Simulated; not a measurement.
Computed with an electronic-structure code, not measured. Plane-wave DFT: an element X is put into a periodic supercell of the crystal below and the atoms relax. X is one of the candidates, and is told by the neutral defect's formation energy over the elements (uncorrected), its moments where the run had spin, and its relaxed neighbours, eight at most.

```
cell
1.0
     3.1828    0.0000    0.0000
    -1.5914    2.7564    0.0000
     0.0000    0.0000    5.1852
Ga N
2 2
Direct
  0.6667 0.3333 0.4992
  0.3333 0.6667 0.9992
  0.6667 0.3333 0.8758
  0.3333 0.6667 0.3758
```

host atoms in supercell: 36
functional: PBEsol
wave cutoff: 420 eV
k mesh: 2, 2, 2
k shift: 0.5, 0.5, 0.5 mesh steps
gaussian smearing: 0.02 eV
start displacement: 0 angstrom
electrons started on: no chosen atoms
candidate elements: Ca, Y, Ba, La, Yb, Lu
found formation energy: 0.816 eV
found largest move from host sites: 0.348 angstrom

```tsv
supercell vector	supercell times a (host cell vectors)	supercell times b (host cell vectors)	supercell times c (host cell vectors)
A	2	1	-1
B	-1	-2	-1
C	-1	1	-1
```

```json
{"change element": "X", "change kind": "on Ga", "change place a (host cell vectors)": "-0.3333", "change place b (host cell vectors)": "-0.6667", "change place c (host cell vectors)": "-0.5008"}
```

```csv
found neighbour element,found neighbour distance (angstrom)
N,2.263
N,2.263
N,2.263
N,2.291
```

Problem. Which element is X?

Solution. La.

Caveats: the atoms kept the symmetry of the start, so a distorted state could lie lower; the supercell is small.

Timing: 4 timed runs behind this (inputs of 4 to 36 atoms) took 1.6 to 36 s of wall time each, on 8 threads of Arm Neoverse V2. Of these: PBEsol cell relaxation (4 atoms), 2.7 s; PBEsol single point (36 atoms), 5.1 s; PBEsol relaxation (36 atoms), 36 s. This isn't a like-for-like benchmark. The machines were shared, so the times are rough. The program was a development build.
